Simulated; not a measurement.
CSO under changes of volume

One of the cells (25.353 Å³/atom); the others are scaled copies at fixed shape and fractional positions:

```xyz
3
Lattice="3.2940 1.9018 2.0235 -3.2940 1.9018 2.0235 0.0000 -3.8036 2.0235" Properties=species:S:1:pos:R:3 pbc="T T T"
S     0.0000    0.0000    3.2842
O     0.0000    0.0000    6.0189
C     0.0000    0.0000    4.8425
```

The cell comes from a database or a generator and needn't be the stable form of this composition.

```yaml
Program: an electronic-structure code
Functional: r2SCAN
Potentials_or_basis: all-electron LAPW, scalar-relativistic
Cutoff: 787 eV (chosen from the basis error)
Basis_error_allowed: 0.002 eV/atom
k_mesh: 7 × 7 × 7
Occupations: fermi-dirac, width 0.05 eV
Spin: no spin polarisation
```

```tsv
volume (Å³/atom)	energy over the lowest point (meV/atom)	pressure (GPa)	gap on the mesh (eV)	largest force (eV/Å)
23.831	?	?	?	?
24.338	0.61	0.9	5.47	1.017
24.845	0.00	-0.5	5.42	1.249
25.353	3.69	-1.8	5.37	1.622
25.860	11.28	-3.0	5.32	2.353
26.367	22.38	-4.0	5.27	3.035
26.874	36.67	-5.0	5.21	3.673
```

Q: What does the run at 23.831 Å³/atom give?

A: Energy over the lowest point 5.96 meV/atom; pressure 2.5 GPa; gap on the mesh 5.52 eV; largest force 1.666 eV/Å.

Worked out: A Birch-Murnaghan fit of order 3 (a polynomial in V^(-2/3)) to the other rows has its minimum at 24.66 Å³/atom with B0 = V·E''(V) = 69 GPa and B' = 3.9 at fixed shape and positions, which overstates the stiffness. It gives 5.98 meV/atom at 23.831 Å³/atom, against the run's 5.96, and -dE/dV = 2.5 GPa, against 2.5. A straight line through the other rows of the gap, of slope -2.59 eV per unit of ln V, extrapolates to 5.53 eV, against the run's 5.52.

Energies are extrapolated to zero smearing.

Caveats: an odd mesh through Γ misses points on the zone boundary, where band edges often lie; forces of over 1 eV/Å show positions far from the minimum, so gaps and moduli don't describe the material at rest.

Timing: 7 timed runs behind this (r2SCAN single point; inputs of 3 atoms) needed 72 to 87 s of wall time each (median 79 s), on 2 threads of AMD EPYC 7R43 (Zen 3). Launch command: `dft run input.yaml --threads 2 --pin off --max-ram 6144MiB --backend cpu --events-out ev --progress --plain --runs-dir out`. The hosts were shared, so the times are rough. The program was a development build.
